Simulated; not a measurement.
## Trial inputs on YAs

All trials start from this input:

```yaml
crystal:
  lattice:
    - [0.0, 2.893, 2.893]
    - [2.893, 0.0, 2.893]
    - [2.893, 2.893, 0.0]
  atoms:
    - { symbol: "Y", position: [0.0, 0.0, 0.0] }
    - { symbol: As, position: [0.5, 0.5, 0.5] }
basis:
  ecutwfc: 420
kpoints:
  mp_grid: { grid: [4, 4, 4] }
hamiltonian:
  xc: pbe
scf:
  occupations: { method: gaussian, width: 0.1 }
output:
  forces: true
  stress: true
  eigenvalues: true
```

Command:

```bash
dft run input.yaml --threads 1 --pin off --max-ram 1331MiB --backend cpu --events-out ev --progress --plain --runs-dir out
```

The run converges in 6 SCF iterations on 8 irreducible k-points: pressure 1.74 GPa, no gap.

These settings were drawn at random to show what each does; none of the numbers is a converged property of the crystal. Each trial's input is given as a difference from the reference's; energies are extrapolated to zero smearing where there is one, and pressure is positive in compression.

Trial 1:

```diff
 basis:
-  ecutwfc: 420
+  ecutrho_ratio: 3
 hamiltonian:
+  pseudopotentials: { kind: nc }
```

What happens?

The run converges in 8 SCF iterations on 8 irreducible k-points: at 1143 eV, the cutoff that these potentials take when none is typed, pressure 1.75 GPa, no gap. It warns that the density cutoff lies under the recommended one.

Trial 2:

```diff
 crystal:
   atoms:
-    - { symbol: "Y", position: [0.0, 0.0, 0.0] }
+    - { symbol: "Y", position: [0.0, 0.0, 0.0], spin: 0.5 }
 kpoints:
-  mp_grid: { grid: [4, 4, 4] }
+  mp_grid: { grid: [5, 1, 5] }
 scf:
-  occupations: { method: gaussian, width: 0.1 }
+  occupations: { method: tetrahedron }
+  lower_state_search: "off"
 output:
+  populations: true
+magnetization:
+  spin_polarized: true
```

What does the program give?

The run converges in 14 SCF iterations on 9 irreducible k-points: energy 588 meV per atom above the reference, pressure 4.67 GPa, no gap, cell moment 0.00 μB. It warns that the printed bands weren't solved further after the SCF; that the starting moments were lost; that the state wasn't tested for a lower one; that the mesh lowers the symmetry; that forces and stress under tetrahedra may miss the energy's slope.

Trial 3:

```diff
 crystal:
   atoms:
-    - { symbol: "Y", position: [0.0, 0.0, 0.0] }
-    - { symbol: As, position: [0.5, 0.5, 0.5] }
+    - { symbol: "Y", position: [0.248, 0.398, 0.376] }
+    - { symbol: As, position: [0.748, 0.898, 0.876] }
 basis:
+  xc_grid: 4
 hamiltonian:
+  dispersion: rvv10
 scf:
+  eigensolver: { kind: davidson, full_accuracy: true }
+  max_iter: 70
```

What does the program give?

The program refuses the input:

```text
Error: inconsistent input (hamiltonian.dispersion, hamiltonian.xc): `dispersion: rvv10` has no transferable b for PBE exchange — Sabatini et al. (2013) fitted b=6.3 to rPW86, and the PBE refits of Peng & Perdew (2017) are task-dependent (b=6.6 S22 / b=10.0 layered). Use `xc: {exchange: rpw86 …
```

Next try, with these keys changed back:

```diff
 hamiltonian:
-  dispersion: rvv10
```

The run converges in 6 SCF iterations on 8 irreducible k-points: the reference's energy to 0.01 meV per atom, pressure 1.74 GPa, no gap.

Trial 4 (volume scaled):

```diff
 crystal:
   lattice:
-    - [0.0, 2.893, 2.893]
-    - [2.893, 0.0, 2.893]
-    - [2.893, 2.893, 0.0]
+    - [0.0, 2.8147185614, 2.8147185614]
+    - [2.8147185614, 0.0, 2.8147185614]
+    - [2.8147185614, 2.8147185614, 0.0]
 basis:
-  ecutwfc: 420
+  ecutwfc: "47 Ry"
 scf:
+  convergence: { dr2_threshold: "1e-4 eV" }
 output:
-  forces: true
-  stress: true
+  forces: false
+  stress: false
```

What does the program give?

The run converges in 6 SCF iterations on 8 irreducible k-points: energy 66.4 meV per atom above the reference, no gap.

Trial 5 (volume scaled):

```diff
 crystal:
   lattice:
-    - [0.0, 2.893, 2.893]
-    - [2.893, 0.0, 2.893]
-    - [2.893, 2.893, 0.0]
+    - [0.0, 2.7859004058, 2.7859004058]
+    - [2.7859004058, 0.0, 2.7859004058]
+    - [2.7859004058, 2.7859004058, 0.0]
 basis:
-  ecutwfc: 420
+  ecutwfc: "27 Ry"
 kpoints:
-  mp_grid: { grid: [4, 4, 4] }
+  mp_grid: { grid: [2, 2, 2] }
```

How does this run end?

The run converges in 6 SCF iterations on 3 irreducible k-points: energy 606 meV per atom above the reference, pressure 13.65 GPa, no gap. It warns that the cutoff lies under the recommended one, 420 eV for these potentials.

Trial 6:

```diff
 scf:
-  occupations: { method: gaussian, width: 0.1 }
+  occupations: { method: tetrahedron }
```

What happens?

The run converges in 7 SCF iterations on 8 irreducible k-points: energy 28.5 meV per atom above the reference, pressure 2.54 GPa, no gap. It warns that the printed bands weren't solved further after the SCF; that forces and stress under tetrahedra may miss the energy's slope.

Time and hardware: 7 of the runs behind this (PBE single point; inputs of 2 atoms) took 1.4 to 4 s of wall time each (median 2.2 s), on one thread (processor not recorded). The program was a development build.
